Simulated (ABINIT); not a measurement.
## AlAs: band structure with LDA

Crystal: AlAs.

```xyz
2
Lattice="0.0000 2.8304 2.8304 2.8304 0.0000 2.8304 2.8304 2.8304 0.0000" Properties=species:S:1:pos:R:3 pbc="T T T"
As    4.2456    4.2456    4.2456
Al    0.0000    0.0000    0.0000
```

| Property | Result |
| --- | --- |
| Program | ABINIT 10.8.3 (patched build) |
| Task | band structure |
| Functional | LDA |
| Potentials or basis | JTH PAW PBE v2.0 |
| Cutoff | 490 eV |
| k mesh | 8 × 8 × 8 |
| Occupations | fermi-dirac, width 0.05 eV |
| Spin | no spin polarisation |
| Fine-grid cutoff | 979.61 eV |

| Item | Value |
| --- | --- |
| Pressure | -0.9 GPa |
| Band gap on the k mesh | 1.35 eV, indirect (least direct gap 1.84 eV) |
| Band gap along the path | 1.35 eV, indirect (least direct gap 1.84 eV) |
| Valence electrons inside the program's atomic spheres | As 12.79; Al 0.75 |

Levels at the corners of the path, in eV from the valence-band top:
| point | band 6 | band 7 | band 8 | band 9 | band 10 | band 11 | band 12 | band 13 |
| --- | --- | --- | --- | --- | --- | --- | --- | --- |
| Γ | -11.93 | 0.00 | 0.00 | 0.00 | 1.84 | 4.25 | 4.25 | 4.25 |
| X | -9.99 | -5.46 | -2.19 | -2.19 | 1.35 | 2.21 | 10.23 | 10.23 |
| W | -9.95 | -5.11 | -3.21 | -2.85 | 4.27 | 5.57 | 5.62 | 6.00 |
| K | -10.02 | -5.20 | -3.45 | -1.81 | 2.15 | 4.91 | 8.13 | 8.22 |
| Γ | -11.93 | 0.00 | 0.00 | 0.00 | 1.84 | 4.25 | 4.25 | 4.25 |
| L | -10.53 | -5.61 | -0.83 | -0.83 | 2.01 | 4.66 | 4.66 | 7.59 |
| U | -10.02 | -5.20 | -3.45 | -1.81 | 2.15 | 4.91 | 8.13 | 8.22 |
| W | -9.95 | -5.11 | -3.21 | -2.85 | 4.27 | 5.57 | 5.62 | 6.00 |
| L | -10.53 | -5.61 | -0.83 | -0.83 | 2.01 | 4.66 | 4.66 | 7.59 |
| K | -10.02 | -5.20 | -3.45 | -1.81 | 2.15 | 4.91 | 8.13 | 8.22 |

Run time: 46 s on 1 thread of Arm Neoverse V1, with other jobs on the host, peak memory 0.11 GiB.

Caveat: the PAW data sets were made with another functional, which shifts forces and pressure a little.
